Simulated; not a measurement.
Crystal: CrTe2.

```xyz
3
Lattice="3.8633 0.0000 0.0000 -1.9316 3.3457 0.0000 0.0000 0.0000 6.1996" Properties=species:S:1:pos:R:3 pbc="T T T"
Te    1.9316    1.1152    4.6365
Te    0.0000    2.2305    1.5631
Cr    0.0000    0.0000    3.0998
```

The cell is a database's computed one.

Alike in all runs: program unnamed; functional PBE; potentials or basis built-in PAW; cutoff 420 eV (not typed: the program's choice for these potentials); k mesh 7 × 7 × 4; occupations fermi-dirac, width 0.05 eV.

Task: Only the start or the spin constraint differs. Which run ends lowest in energy?
A. collinear spin, ferromagnetic start of up to 1.5 μB; fixed moment 1.5
B. collinear spin, ferromagnetic start of up to 3 μB; fixed moment 3
C. collinear spin, ferromagnetic start of up to 2.2 μB; fixed moment 2.2
D. collinear spin, program default start; fixed moment 0
E. collinear spin, ferromagnetic start of up to 3.8 μB; fixed moment 3.8
F. collinear spin, ferromagnetic start of up to 0.8 μB; fixed moment 0.8

Result: C.

```tsv
start	free energy over the lowest (meV/atom)	net moment (μB)	site or absolute moments (μB)	gap
collinear spin, ferromagnetic start of up to 6 μB; fixed moment 6	993.0	6.00	Te +0.46; Cr +3.73	-
collinear spin, ferromagnetic start of up to 4.5 μB; fixed moment 4.5	367.7	4.50	Te +0.23; Cr +3.22	-
collinear spin, ferromagnetic start of up to 1.5 μB; fixed moment 1.5	120.1	1.50	Te -0.23; Cr +2.13	-
collinear spin, ferromagnetic start of up to 3.8 μB; fixed moment 3.8	162.2	3.80	Te +0.12; Cr +3.00	-
collinear spin, ferromagnetic start of up to 2.2 μB; fixed moment 2.2	0.0	2.20	Te -0.20; Cr +2.64	-
collinear spin, ferromagnetic start of up to 3 μB; fixed moment 3	19.5	3.00	Te -0.05; Cr +2.86	-
collinear spin, program default start; fixed moment 0	297.6	0.00	-	-
collinear spin, ferromagnetic start of up to 0.8 μB; fixed moment 0.8	238.7	0.80	Te -0.14; Cr +1.21	-
```

All polarised runs hold their moment fixed, so the table maps the energy against it. A still lower state may exist.

Caveats: the total moment is fixed, so each spin has its own Fermi level; a cell with one magnetic atom can't hold antiferromagnetic order, which such compounds often take (some runs); forces of over 1 eV/Å show positions far from the minimum, so gaps and moduli don't describe the material at rest (some runs).

Cost: 8 timed runs behind this (PBE single point; inputs of 3 atoms) took 2.6 to 8.4 s of wall time each (median 6.4 s), on 2 threads of Arm Neoverse V1. Launch command: `dft run input.yaml --threads 2 --pin off --max-ram 5632MiB --backend cpu --events-out ev --progress --plain --runs-dir out`. The hosts were shared with other jobs. The program was a development build.
